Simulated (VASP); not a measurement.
# GaAs (P6_3mc) in VASP: settings compared, part 2 of 2

VASP 6.6.1. Earlier steps stand in the parts before.

### 4 Relaxation of cell and atoms, LDA

INCAR

```
SYSTEM = GaAs
PREC = Accurate
ENCUT = 600
EDIFF = 1E-7
ISMEAR = 0
SIGMA = 0.1
LREAL = .FALSE.
LASPH = .TRUE.
NELM = 100
ALGO = Normal
ISIF = 3
LWAVE = .FALSE.
LCHARG = .FALSE.
GGA = CA
IBRION = 2
NSW = 90
EDIFFG = -0.005
```

KPOINTS

```
regular mesh
0
G
  12 12 6
  0 0 0
```

POSCAR

```
GaAs
1.0
    3.9935904400      0.0000000000      0.0000000000
   -1.9967952200      3.4585507800      0.0000000000
    0.0000000000      0.0000000000      6.5861091900
Ga As
2 2
Direct
    0.3333333300      0.6666666700      0.9999841000
    0.6666666700      0.3333333300      0.4999841000
    0.3333333300      0.6666666700      0.3740159000
    0.6666666700      0.3333333300      0.8740159000
```

Potentials or basis: VASP PAW LDA potentials, release 64 (Ga_d, As).

Launch:

```
$ cat potpaw_LDA.64/Ga_d/POTCAR potpaw_LDA.64/As/POTCAR > POTCAR
$ mpirun -np 1 vasp_std > vasp.out
```

OUTCAR:

```text
SYSTEM = GaAs
   PREC = Accurate
   ENCUT = 600
   EDIFF = 1E-7
   ISMEAR = 0
   LREAL = .FALSE.
   LASPH = .TRUE.
   NELM = 100
   ISIF = 3
   GGA = CA
   IBRION = 2
   NSW = 90
   EDIFFG = -0.005

 ion  position               nearest neighbor table
   1  0.333  0.667  1.000-   4 2.45   4 2.45   4 2.45   3 2.46
   2  0.667  0.333  0.500-   3 2.45   3 2.45   3 2.45   4 2.46
   3  0.333  0.667  0.374-   2 2.45   2 2.45   2 2.45   1 2.46
   4  0.667  0.333  0.874-   1 2.45   1 2.45   1 2.45   2 2.46

  LATTYP: Found a hexagonal cell.
 ALAT       =     3.9935904400
 C/A-ratio  =     1.6491699109

  Lattice vectors:

 A1 = (   3.9935904400,   0.0000000000,   0.0000000000)
 A2 = (  -1.9967952200,   3.4585507800,   0.0000000000)
 A3 = (   0.0000000000,   0.0000000000,   6.5861091900)

[... 173 lines left out ...]

 number of electron      35.9999993 magnetization

 Free energy of the ion-electron system (eV)
  ---------------------------------------------------
  ext. energy  EPLUGINS =         0.00000000
  ---------------------------------------------------
  free energy    TOTEN  =       -19.22125306 eV

  energy without entropy =      -19.22122928  energy(sigma->0) =      -19.22124117

 E-fermi :   3.9877     XC(G=0):  -9.8782

 val. band max:        3.8328760039   @ k =   0.0000   0.0000   0.0000
 cond. band min:       4.1208599906   @ k =   0.0000   0.0000   0.0000
 fundamental gap:      0.2879839867
 Fermi energy:         3.9876940402
[... 1436 lines left out ...]
--------------------------------------- Ionic step        7  -------------------------------------------

 number of electron      36.0000001 magnetization

 Free energy of the ion-electron system (eV)
  ---------------------------------------------------
  ext. energy  EPLUGINS =         0.00000000
  ---------------------------------------------------
  free energy    TOTEN  =       -19.23952860 eV

  energy without entropy =      -19.23952835  energy(sigma->0) =      -19.23952848

 E-fermi :   4.3927     XC(G=0): -10.0119

 val. band max:        4.1295657694   @ k =   0.0000   0.0000   0.0000
 cond. band min:       4.6431028616   @ k =   0.0000   0.0000   0.0000
 fundamental gap:      0.5135370922
 Fermi energy:         4.3926905563
[... 631 lines left out ...]
  FREE ENERGIE OF THE ION-ELECTRON SYSTEM (eV)
  ---------------------------------------------------
  free  energy   TOTEN  =       -19.2395286023 eV

  energy  without entropy=      -19.2395283496  energy(sigma->0) =      -19.23952848

 reached required accuracy - stopping structural energy minimisation
```

OSZICAR:

```text
N       E                     dE             d eps       ncg     rms          rms(c)
DAV:   1     0.253703795774E+03    0.25370E+03   -0.19140E+04  3350   0.253E+03
DAV:   2     0.969005741203E+01   -0.24401E+03   -0.23866E+03  3620   0.511E+02
DAV:   3    -0.187148204144E+02   -0.28405E+02   -0.27852E+02  3980   0.136E+02
[... 52 lines left out ...]
DAV:   1    -0.192396022555E+02   -0.81872E-04   -0.11106E-03  4250   0.547E-01    0.498E-02
DAV:   2    -0.192395461278E+02    0.56128E-04   -0.15282E-04  4278   0.229E-01    0.234E-02
DAV:   3    -0.192395299351E+02    0.16193E-04   -0.24431E-05  4592   0.781E-02    0.475E-03
DAV:   4    -0.192395286988E+02    0.12363E-05   -0.46120E-06  3938   0.271E-02    0.141E-03
DAV:   5    -0.192395286023E+02    0.96530E-07   -0.27536E-07  3156   0.715E-03
   7 F= -.19239529E+02 E0= -.19239528E+02  d E =-.822209E-05
```

CONTCAR:

```text
GaAs
   1.00000000000000
     3.9535691914712681    0.0000000000000000   -0.0000000000000000
    -1.9767845957356340    3.4238913618832321    0.0000000000000000
     0.0000000000000000    0.0000000000000000    6.5200680494503622
  Ga              As
     2     2
Direct
     0.3333333300000021    0.6666666699999979    0.0000458681023368
     0.6666666699999979    0.3333333300000021    0.5000458681023369
     0.3333333300000021    0.6666666699999979    0.3739541318976655
     0.6666666699999979    0.3333333300000021    0.8739541318976655

  0.00000000E+00  0.00000000E+00  0.00000000E+00
  0.00000000E+00  0.00000000E+00  0.00000000E+00
  0.00000000E+00  0.00000000E+00  0.00000000E+00
  0.00000000E+00  0.00000000E+00  0.00000000E+00
```

Wall time 3.6 min (1 thread of Intel Xeon 6975P-C (Granite Rapids), shared host); peak memory 0.32 GiB.

Results:

```yaml
Free_energy: -19.2395 eV
Relaxed_volume: 22.06 Å³/atom
Relaxed_cell: a = 3.954 Å, b = 3.954 Å, c = 6.520 Å, α = 90.00°, β = 90.00°, γ = 120.00°
Space_group_after_relaxing_to_0.05_Å: P6_3mc (No. 186)
Energy_gained_by_relaxing: 4.6 meV/atom
Ionic_steps: 7
Pressure_after_relaxing: 0.0 GPa
Band_gap_on_the_k_mesh: 0.51 eV, direct
```

Step by step:
```tsv
step	energy change (eV)	largest force (eV/Å)	pressure (GPa)	volume (Å³)
1	0.0000	0.0009	-2.10	90.97
2	-0.0147	0.0133	0.99	87.10
3	-0.0183	0.0086	0.01	88.25
4	-0.0183	0.0084	-0.06	88.31
5	-0.0183	0.0012	-0.04	88.30
6	-0.0183	0.0002	-0.04	88.30
7	-0.0183	0.0020	0.03	88.26
```

Final structure:
```xyz
4
Lattice="3.9536 0.0000 0.0000 -1.9768 3.4239 0.0000 0.0000 0.0000 6.5201" Properties=species:S:1:pos:R:3 pbc="T T T"
Ga    0.0000    2.2826    0.0003
Ga    1.9768    1.1413    3.2603
As    0.0000    2.2826    2.4382
As    1.9768    1.1413    5.6982
```

### 5 Summary

```tsv
level	potentials or basis	gap on the mesh (eV)	pressure (GPa)	relaxed volume (Å³/atom)
RPBE	VASP PAW PBE potentials, release 64 (Ga_d, As)	0.07	0.0	24.49
PBEsol	VASP PAW PBE potentials, release 64 (Ga_d, As)	0.43	0.0	22.69
LDA	VASP PAW LDA potentials, release 64 (Ga_d, As)	0.51	0.0	22.06
```

Alike in all rows: task relaxation of cell and atoms; no spin polarisation; cell relaxed; k mesh 12 × 12 × 6; cutoff (eV) 600; smearing gaussian 0.1 eV.

Caveats: the PAW data sets were made with another functional, which shifts forces and pressure a little (some runs).

Absolute energies hang on the potentials; compare differences alone.
